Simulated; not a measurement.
What is wrong with this input? (MoP₂)

The input below was meant for crystalline MoP₂, with PBE, plane waves and PAW.

```yaml
crystal:
  lattice:
    - [1.5816962839, -5.5984783355, 0.0]
    - [1.5816962839, 5.5984783355, 0.0]
    - [0.0, 0.0, 4.99442287]
  atoms:
    - { symbol: Mo, position: [0.90647496, 0.09352504, 0.49906604] }
    - { symbol: Mo, position: [0.09352504, 0.90647496, 0.99906604] }
    - { symbol: P, position: [0.5691203, 0.4308797, 0.38022744] }
    - { symbol: P, position: [0.4308797, 0.5691203, 0.88022744] }
    - { symbol: P, position: [0.29964667, 0.70035333, 0.19570753] }
    - { symbol: P, position: [0.70035333, 0.29964667, 0.69570753] }
basis:
  ecutwfc: 420
kpoints:
  mp_grid: { grid: [12, 12, 8] }
hamiltonian:
  xc: pbe
scf:
  occupations: { method: gaussian, width: 0.1 }
  max_iter: 2
  convergence: { accept_max_iter: true }
  initial_density: { chi_scale: 0, normalization: atom }
output:
  forces: true
  stress: true
  eigenvalues: true
```

Command:

```bash
dft run input.yaml --threads 1 --pin off --max-ram 2560MiB --backend cpu --events-out ev --progress --plain --runs-dir out
```

Output, shortened (HF is the Harris–Foulkes energy, dr2 the density residual in eV):

```text
Warning: output.stress: scf.convergence.accept_max_iter lets an SCF close with its threshold on dr2 unmet. What such a close leaves in the stress no threshold then bounds, and a free energy that looks settled does not show it. To mend it, remove scf.convergence.accept_max_iter
Pseudopotential: Mo, paw, valence charge 14, recommended cutoff 420 eV (normal)
Pseudopotential: P, paw, valence charge 5, recommended cutoff 420 eV (normal)
Crystal: 6 atoms, lattice volume = 88.452 Å³
Basis set: ecut = 420 eV, 1743 PW (Γ), exchange–correlation on 80×80×72 points (8 copies of the dense FFT grid, shifted against one another)
Bands: 30, of which v1, the nominal top of the filled ones, is band 24 counted from 1 (23 counted from 0)
Symmetry: 4 space group operations
Space group: Cmc21 (ITA 36), of the structure as read, at distance tolerance 4.5e-5 Å
k-points: 215 of 1152 (time reversal used)
Initial density: superposition of atomic densities
SCF iter   1: HF=-12939.873149 eV  Δρ=8.54e-2  dr2=8.90e0
SCF iter   2: F=-12937.020154 eV  HF=-12938.401470 eV  Δρ=4.35e-2  dr2=1.90e0
stopped at the declared iteration budget: scf.max_iter = 2 spent with dr2 = 1.9e0 eV against the standard gate 1.0e-7 eV (scf.convergence.accept_max_iter; the run is reported unconverged — every observable carries the unconverged density's error)
SCF 1 stopped at its iteration budget after 2 iterations (unconverged): F = -12937.020154 eV  dr2 = 1.90e0
SCF stopped at the declared iteration budget after 2 iterations (unconverged)
Free energy (F): -12937.020154 eV
E sigma→0 (E₀):  -12937.017683 eV
Entropy (-TS):   -0.004941 eV (-0.824 meV/atom)
Fermi energy:    14.811819 eV
--- Forces (eV/Å), atoms counted from 1 ---
  atom   1  Mo     0.00000000    -0.17195692    -0.13133860
  atom   2  Mo     0.00000000     0.17195692    -0.13133860
  atom   3  P      0.00000000    -0.09600616     0.19140571
  atom   4  P      0.00000000     0.09600616     0.19140571
  atom   5  P      0.00000000     0.11446648    -0.06337249
  atom   6  P      0.00000000    -0.11446648    -0.06337249
--- Stress (GPa, compression-positive) ---
        5.986422       0.000000       0.000000
        0.000000       3.718861       0.000000
        0.000000       0.000000       4.304976
  P = ⅓ Tr σ = 4.6701 GPa (46.701 kbar)
```

Task: What is the cause?
A. No empty bands beside a smearing
B. Starting moments far too small
C. A key that the program doesn't know
D. A smearing that washes the moments out
E. An unconverged density accepted at the iteration limit

Result: E. The numbers come from a density that isn't self-consistent. The cure is a higher limit and no acceptance.

The change to the input (which also takes the starting density of the reference run):

```diff
 scf:
-  max_iter: 2
-  convergence: { accept_max_iter: true }
-  initial_density: { chi_scale: 0, normalization: atom }
```

Result of the mended run: a pressure of 1.33 GPa, a largest force of 0.320 eV/Å, no gap.

The mended run took 51 s on 1 thread of Intel(R) Xeon(R) Processor @ 2.70GHz (shared host), peak memory 0.68 GiB.